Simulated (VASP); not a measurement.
Here is a VASP 6.6.1 calculation.

POSCAR

```
CuPt7
1.0
    0.0000000000      3.9030703082      3.9030703082
    3.9030703082      0.0000000000      3.9030703082
    3.9030703082      3.9030703082      0.0000000000
Cu Pt
1 7
Direct
    0.5000000000      0.5000000000      0.5000000000
    0.0000000000      0.0000000000      0.0000000000
    0.0000000000      0.5000000000      0.0000000000
    0.5000000000      0.0000000000      0.0000000000
    0.0000000000      0.5000000000      0.5000000000
    0.5000000000      0.0000000000      0.5000000000
    0.0000000000      0.0000000000      0.5000000000
    0.5000000000      0.5000000000      0.0000000000
```

Contents of INCAR.step1:

```
  PREC = Accurate
  ENCUT = 520
  ISMEAR = 0
  SIGMA = 0.1
  LREAL = False
  LASPH = True
  NELM = 100
  NBANDS = 50
  GGA = PE
  ALGO = Normal
  EDIFF = 1E-4
  LWAVE = True
  LCHARG = False
```

INCAR.step2

```
  PREC = Accurate
  ENCUT = 520
  EDIFF = 1E-6
  ISMEAR = 0
  SIGMA = 0.1
  LREAL = False
  LASPH = True
  NELM = 100
  ALGO = Normal
  ISIF = 2
  LWAVE = False
  LCHARG = False
  METAGGA = R2SCAN
  LMIXTAU = True
  NBANDS = 50
  ISTART = 1
```

KPOINTS

```
regular mesh
0
Gamma
  8 8 8
```

Potentials or basis: VASP PAW PBE potentials, release 64 (Cu, Pt).

The run is started by

```console
$ cat potpaw_PBE.64/Cu/POTCAR potpaw_PBE.64/Pt/POTCAR > POTCAR
$ cp INCAR.step1 INCAR
$ mpirun -np 1 vasp_std > vasp.out
$ cp INCAR.step2 INCAR
$ mpirun -np 1 vasp_std > vasp.out
```

What does it give for the band gap on the k mesh?

None (metal or under the smearing width).

What does it give for the pressure?

0.6 GPa.

Caveat: the PAW data sets were made with another functional, which shifts forces and pressure a little. Spin-orbit coupling is left out, which matters for the levels of Pt.

Time and hardware: the r2SCAN single point behind this (8 atoms in its input) took 13 min on one MPI rank of Intel Xeon Platinum 8375C (Ice Lake). The host was shared, so the time is rough.
